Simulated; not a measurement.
ScCu: course of a relaxation

Level of theory: DFT PBEsol, scalar-relativistic, plane waves, PAW. Run with 420 eV cutoff, 16×16×16 k-mesh, Gaussian smearing of 0.10 eV, no spin polarisation.

What was changed: biaxial strain in the a-b plane, c and atoms relaxed: +2.0 %.

Command:

```bash
dft run input.yaml --threads 1 --pin off --max-ram 2560MiB --backend cpu --events-out ev --progress --plain --runs-dir out
```

Input:

```yaml
crystal:
  lattice:
    - [3.2735746323, 0.0, 0.0]
    - [0.0, 3.2735746323, 0.0]
    - [0.0, 0.0, 3.1708742517]
  atoms:
    - { symbol: Sc, position: [0.5, 0.5, 0.5] }
    - { symbol: Cu, position: [0.0, 0.0, 0.0] }
basis:
  ecutwfc: 420
kpoints:
  mp_grid: { grid: [16, 16, 16] }
hamiltonian:
  xc: pbesol
scf:
  occupations: { method: gaussian, width: 0.1 }
output:
  forces: true
  stress: true
  eigenvalues: true
relax:
  adjacent_minimum: "off"
  f_tol: 0.008
  max_steps: 40
  cell: { stress_tol: 0.015, fix: [a, b, gamma] }
```

F is the free energy. Steps run on the plane waves of an earlier cell, but the last one, and at times one on the way, on a freshly chosen basis, so a repeated geometry can differ a little in energy. The held parts of the cell keep their stress, so P needn't end at zero.

Steps:

```json
{"step": "1", "F − F(1) (eV)": "0.0000", "largest force component (eV/Å)": "0.000", "V (Å³/atom)": "16.990", "P (GPa)": "-2.58"}
{"step": "2", "F − F(1) (eV)": "-0.0006", "largest force component (eV/Å)": "0.000", "V (Å³/atom)": "16.848", "P (GPa)": "-1.83"}
{"step": "3", "F − F(1) (eV)": "-0.0006", "largest force component (eV/Å)": "0.000", "V (Å³/atom)": "16.882", "P (GPa)": "-2.01"}
{"step": "4", "F − F(1) (eV)": "-0.0006", "largest force component (eV/Å)": "0.000", "V (Å³/atom)": "16.882", "P (GPa)": "-2.01"}
```

Relaxed structure:

```xyz
2
Lattice="3.2736 0.0000 0.0000 0.0000 3.2736 0.0000 0.0000 0.0000 3.1507" Properties=species:S:1:pos:R:3 pbc="T T T"
Sc    1.6368    1.6368    1.5754
Cu    0.0000    0.0000    0.0000
```

The structure is tetragonal, space group P4/mmm (No. 123). The conventional cell has a = 3.274 Å, b = 3.274 Å, c = 3.151 Å, α = 90.00°, β = 90.00°, γ = 90.00°. Around Sc (site symmetry 4/mmm) lie 8 Cu at 2.80 Å and 2 Sc at 3.15 Å. Cu (site symmetry 4/mmm) is surrounded by 8 Sc at 2.80 Å and 2 Cu at 3.15 Å.

The run converged. Time: 20 s on 1 thread of AMD EPYC 9R45 96-Core Processor (Zen 5), on a shared host, peak memory 0.59 GiB.